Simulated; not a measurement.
Runs of the program on SrCd. It takes space group Pm-3m (No. 221, cubic). The conventional cell has a = 4.003 Å, b = 4.003 Å, c = 4.003 Å, α = 90.00°, β = 90.00°, γ = 90.00°. Around Cd (site symmetry m-3m) lie 8 Sr at 3.47 Å. Around Sr (site symmetry m-3m) lie 8 Cd at 3.47 Å.

```tsv
level	pressure (GPa)	relaxed volume (Å³/atom)
PBEsol	0.0	(b)
LDA	0.0	30.00
revPBE	0.0	35.47
BLYP	0.0	(a)
PBE	0.0	33.92
RPBE	0.0	36.02
```

Alike in all rows: task relaxation of cell and atoms; potentials or basis all-electron LAPW, scalar-relativistic; no spin polarisation; cell relaxed; k mesh 7 × 7 × 7; smearing fermi-dirac 0.05 eV; basis error allowed 0.001 eV/atom.

Question: Estimate the missing entries.

Answer: (a) 35.73; (b) 31.75.

Time and hardware: 6 timed runs behind this (inputs of 2 atoms) needed 14 to 19 s of wall time each (median 18 s), on one thread of Arm Neoverse V1. The hosts were shared, so the times are rough. The program was a development build.
